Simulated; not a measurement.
## MoN2 under changes of volume

One of the cells (12.945 Å³/atom); the others are scaled copies at fixed shape and fractional positions:

```
CELL_PARAMETERS angstrom
5.36471 -1.86900 0.00000
5.36471 1.86900 0.00000
-1.58576 0.00000 3.87321
ATOMIC_POSITIONS crystal
Mo 0.61685 0.61685 0.30784
Mo 0.38315 0.38315 0.69216
N 0.58500 0.58500 0.84491
N 0.41501 0.41501 0.15509
N 0.83340 0.83340 0.55653
N 0.16659 0.16659 0.44347
```

The cell comes from a database or a generator and needn't be the stable form of this composition.

* Program: an electronic-structure code
* Functional: PBEsol
* Potentials or basis: built-in PAW
* Cutoff: 420 eV (not typed: the program's choice for these potentials)
* k mesh: 8 × 8 × 7
* Occupations: fermi-dirac, width 0.05 eV
* Spin: no spin polarisation

| volume (Å³/atom) | energy over the lowest point (meV/atom) | pressure (GPa) | largest force (eV/Å) |
| --- | --- | --- | --- |
| 12.168 | 3.55 | 5.0 | 0.624 |
| 12.427 | 0.00 | -0.4 | 0.329 |
| 12.686 | 4.72 | -5.3 | 0.232 |
| 12.945 | 16.91 | -9.6 | 0.551 |
| 13.204 | ? | ? | ? |
| 13.463 | 60.48 | -17.0 | 1.194 |
| 13.722 | 90.58 | -20.1 | 1.484 |

Task: What does the run at 13.204 Å³/atom give?

Result: Energy over the lowest point 35.70 meV/atom; pressure -13.5 GPa; largest force 0.884 eV/Å.

Worked out: A Birch-Murnaghan fit of order 3 (a polynomial in V^(-2/3)) to the other rows has its minimum at 12.40 Å³/atom with B0 = V·E''(V) = 248 GPa and B' = 4.3 at fixed shape and positions, which overstates the stiffness. It gives 35.72 meV/atom at 13.204 Å³/atom, against the run's 35.70, and -dE/dV = -13.5 GPa, against -13.5.

Energies are extrapolated to zero smearing.

Caveats: the PAW data sets come from PBE, with cores solved anew for the run's functional, which leaves a small shift of forces and pressure; forces of over 1 eV/Å show positions far from the minimum, so gaps and moduli don't describe the material at rest (some runs).

Timing: 7 timed runs behind this (PBEsol single point; inputs of 6 atoms) needed 13 to 24 s of wall time each (median 17 s), on one thread of Intel Xeon at 2.3 GHz. Launch command: `dft run input.yaml --threads 1 --pin off --max-ram 3584MiB --backend cpu --events-out ev --progress --plain --runs-dir out`. The hosts were shared with other jobs. The program was a development build.
